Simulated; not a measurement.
Input and command of a calculation (plane waves; scalar-relativistic PAW potentials unless the input names others):

```yaml
crystal:
  lattice:
    - [3.1528338811, 0.0, 0.0]
    - [-1.5764169405, 2.7304342349, 0.0]
    - [0.0, 0.0, 30.9232413719]
  atoms:
    - { symbol: Sc, position: [0.3333333333, 0.6666666667, 0.4592764105] }
    - { symbol: C, position: [0.0, 0.0, 0.5] }
    - { symbol: Sc, position: [0.6666666667, 0.3333333333, 0.5407235895] }
  periodic: [true, true, false]
basis:
  ecutwfc: 420
kpoints:
  mp_grid: { grid: [1, 1, 1] }
hamiltonian:
  xc: pbe
  dispersion: d3bj
scf:
  occupations: { method: gaussian, width: 0.1 }
  max_iter: 60
output:
  forces: true
  eigenvalues: true
  stress: true
```

```bash
dft run input.yaml --threads 1 --pin off --max-ram 3072MiB --backend cpu --events-out ev --progress --plain --runs-dir out
```

Abridged log:
```
Basis set: ecut = 420 eV, 5143 PW (Γ), exchange–correlation on 48×48×432 points (8 copies of the dense FFT grid, shifted against one another)
Bands: 17, of which v1, the nominal top of the filled ones, is band 13 counted from 1 (12 counted from 0)
Symmetry: 12 space group operations
k-points: 1
SCF iter   1: F=—  HF=-4524.151251 eV  |F-HF|=—  |Δ(HF+E_count)|=         —  Δρ=2.17e-2  dr2=5.24e0  ethr=1.77e-3  ⟨swp⟩=7.0  Hψ=102  notcnv=0
SCF iter   2: F=—  HF=-4523.359510 eV  |F-HF|=—  |Δ(HF+E_count)|=   7.92e-1  Δρ=1.72e-2  dr2=7.27e-1  ethr=1.77e-3  ⟨swp⟩=4.0  Hψ=50  notcnv=0
SCF iter   3: F=—  HF=-4523.287925 eV  |F-HF|=—  |Δ(HF+E_count)|=   7.16e-2  Δρ=8.23e-3  dr2=2.25e-1  ethr=1.77e-3  ⟨swp⟩=3.0  Hψ=43  notcnv=0
SCF iter   4: F=—  HF=-4523.276003 eV  |F-HF|=—  |Δ(HF+E_count)|=   1.19e-2  Δρ=3.47e-3  dr2=2.86e-2  ethr=8.66e-4  ⟨swp⟩=3.0  Hψ=26  notcnv=0
SCF iter   5: F=—  HF=-4523.279180 eV  |F-HF|=—  |Δ(HF+E_count)|=   3.18e-3  Δρ=6.96e-4  dr2=1.15e-3  ethr=1.10e-4  ⟨swp⟩=3.0  Hψ=43  notcnv=0
SCF iter   6: F=—  HF=-4523.279999 eV  |F-HF|=—  |Δ(HF+E_count)|=   8.20e-4  Δρ=2.18e-4  dr2=1.61e-4  ethr=4.44e-6  ⟨swp⟩=3.0  Hψ=35  notcnv=0
SCF iter   7: F=—  HF=-4523.279998 eV  |F-HF|=—  |Δ(HF+E_count)|=   1.14e-6  Δρ=2.40e-5  dr2=2.32e-6  ethr=6.18e-7  ⟨swp⟩=3.0  Hψ=25  notcnv=0
SCF iter   8: F=—  HF=-4523.279991 eV  |F-HF|=—  |Δ(HF+E_count)|=   7.58e-6  Δρ=9.16e-6  dr2=1.66e-7  ethr=8.92e-9  ⟨swp⟩=4.0  Hψ=42  notcnv=0
SCF iter   9: F=-4523.279991 eV  HF=-4523.279991 eV  |F-HF|=8.43e-9  |Δ(HF+E_count)|=   3.39e-8  Δρ=3.07e-6  dr2=2.29e-8  ethr=3.85e-10  ⟨swp⟩=12.0  Hψ=134  notcnv=0
SCF 1 converged in 9 iterations: F = -4523.279991 eV  dr2 = 2.29e-8
SCF converged after 9 iterations
Free energy (F): -4523.279991 eV
Harris-Foulkes:  -4523.279991 eV  (|F-HF|=8.43e-9)
Internal energy: -4523.279991 eV  (E = F + TS)
E sigma→0 (E₀):  -4523.279991 eV
Fermi energy:    -5.597371 eV
  E_disp       = -0.699742  (pairwise vdW)
--- Forces (eV/Å), atoms counted from 1 ---
  atom   1  Sc     0.00000000     0.00000000     1.79567825
  atom   2  C      0.00000000     0.00000000     0.00000000
  atom   3  Sc     0.00000000     0.00000000    -1.79567825
--- 2D stress c σ (N/m, compression-positive) ---
       20.080035       0.000000       0.000000
        0.000000      20.080035       0.000000
        0.000000       0.000000       0.000000
  P = ½ c Tr σ = 20.0800 N/m
```

Question: Find the fault.

Answer: The fault is one k-point for a small cell (kpoints.mp_grid.grid: [15, 15, 1] → [1, 1, 1], the first being the value of the sound run). Setting it back cures it. The run converged all the same, with an energy at zero smearing 15.80 meV/atom below the reference's, largest force 1.796 eV/Å, gap on the mesh 0.92 eV, so convergence alone doesn't show that an input is right. A reference run on usual settings, whose relaxation ended at this geometry, converged, and the end of its own relaxation has largest force 0.000 eV/Å, no gap on the mesh.

Timing: of two timed runs behind this (inputs of 3 atoms), the shorter took 0.94 s of wall time and the longer 24 s, on one thread (processor not recorded). Of these: PBE+D3(BJ) relaxation, 24 s. The program was a development build.
